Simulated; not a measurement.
Single points with r2SCAN, PAW, spin-restricted, at the geometries given.

Task: Rank them by the largest positive Bader charge, smallest first.
A.
InAgTe2 (500 eV, 5×5×5 mesh on the cell that ran, as a rule the primitive one, gaussian 0.214 eV)
```cif
data_structure
_symmetry_space_group_name_H-M 'I-42d'
_symmetry_Int_Tables_number 122
_cell_length_a 6.5048
_cell_length_b 6.5048
_cell_length_c 12.7537
_cell_angle_alpha 90.000
_cell_angle_beta 90.000
_cell_angle_gamma 90.000
_cell_volume 539.64
loop_
_atom_site_label
_atom_site_type_symbol
_atom_site_symmetry_multiplicity
_atom_site_Wyckoff_symbol
_atom_site_fract_x
_atom_site_fract_y
_atom_site_fract_z
_atom_site_occupancy
Te1 Te 8 d 0.75000 0.75000 0.62500 1
In1 In 4 b 0.50000 0.50000 0.00000 1
Ag1 Ag 4 a 0.00000 0.00000 0.00000 1
```
B.
Ag3SI (500 eV, 5×5×5 mesh on the cell that ran, as a rule the primitive one, fermi-dirac 0.1 eV)
```cif
data_structure
_symmetry_space_group_name_H-M 'Pm-3m'
_symmetry_Int_Tables_number 221
_cell_length_a 4.9464
_cell_length_b 4.9464
_cell_length_c 4.9464
_cell_angle_alpha 90.000
_cell_angle_beta 90.000
_cell_angle_gamma 90.000
_cell_volume 121.02
loop_
_atom_site_label
_atom_site_type_symbol
_atom_site_symmetry_multiplicity
_atom_site_Wyckoff_symbol
_atom_site_fract_x
_atom_site_fract_y
_atom_site_fract_z
_atom_site_occupancy
Ag1 Ag 3 c 0.50000 0.50000 0.00000 1
S1 S 1 b 0.50000 0.50000 0.50000 1
I1 I 1 a 0.00000 0.00000 0.00000 1
```
C.
AlCuSe2 (500 eV, 5×5×5 mesh on the cell that ran, as a rule the primitive one, cold 0.021 eV)
```cif
data_structure
_symmetry_space_group_name_H-M 'I-42d'
_symmetry_Int_Tables_number 122
_cell_length_a 5.5963
_cell_length_b 5.5963
_cell_length_c 10.9584
_cell_angle_alpha 90.000
_cell_angle_beta 90.000
_cell_angle_gamma 90.000
_cell_volume 343.20
loop_
_atom_site_label
_atom_site_type_symbol
_atom_site_symmetry_multiplicity
_atom_site_Wyckoff_symbol
_atom_site_fract_x
_atom_site_fract_y
_atom_site_fract_z
_atom_site_occupancy
Cu1 Cu 4 a 0.00000 0.00000 0.00000 1
Al1 Al 4 b 0.50000 0.50000 0.00000 1
Se1 Se 8 d 0.76800 0.75000 0.62500 1
```

Result: B (+0.43 e), A (+0.84 e), C (+2.25 e).

Origins: InAgTe2, a database entry at a rescaled volume; AlCuSe2, a known structure type with other elements, at an estimated volume; Ag3SI, a database entry at a rescaled volume. Caveats for one or more cells: no spin-orbit coupling, which can shift this gap by tenths of an eV; wide smearing; the gap is not wide against the smearing.

Cost: 3 timed runs behind this (inputs of 5 to 8 atoms) needed 70 s to 2.1 min of wall time each, on one thread (processor not recorded). The program was a development build.
